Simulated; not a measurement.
# AgCl: changes ranked by their effect on the gap on the k mesh

```yaml
crystal:
  lattice:
    - [0.00000, 2.77266, 2.77266]
    - [2.77266, 0.00000, 2.77266]
    - [2.77266, 2.77266, 0.00000]
  atoms:
    - { symbol: Ag, position: [0.00000, 0.00000, 0.00000] }
    - { symbol: Cl, position: [0.50000, 0.50000, 0.50000] }
```

Atom numbers follow the list: Ag1, Cl2.

Conventional cell: a = 5.545 Å, b = 5.545 Å, c = 5.545 Å, α = 90.00°, β = 90.00°, γ = 90.00°. Ag (atom 1) has 6 Cl at 2.77 Å as nearest neighbours. Around Cl (atom 2) lie 6 Ag at 2.77 Å.

Structure from Materials Project entry mp-22922 (possibly hypothetical), not relaxed further.

Theory: DFT, r2SCAN, all-electron LAPW, scalar-relativistic.

The runs use a Γ-centred 9×9×9 k mesh, Fermi–Dirac smearing of 0.01 eV, basis error target 0.5 meV/atom, no spin polarisation.

Semilocal functionals give too small gaps.

In this reference run the gap on the k mesh is 1.52 eV. Each change below is made alone, on the same k mesh, with fractional coordinates held unless an atom is moved; x, y and z are the Cartesian axes.

(1) One change shifts the gap on the k mesh by -0.74 eV. Which?
A. volume scaled by 1.04
B. no relativity
C. functional lda
D. functional pbesol
E. functional pbe

Results:

(1) D. The others give: no relativity, +0.79 eV; volume scaled by 1.04, 0.00 eV; functional lda, -0.86 eV; functional pbe, -0.57 eV.

Cost: 6 timed runs behind this (inputs of 2 atoms) took 10 to 15 s of wall time each (median 12 s), on one thread of Intel Xeon Platinum 8259CL (Skylake/Cascade Lake), where recorded. Some hosts were shared, and the program was a development build.
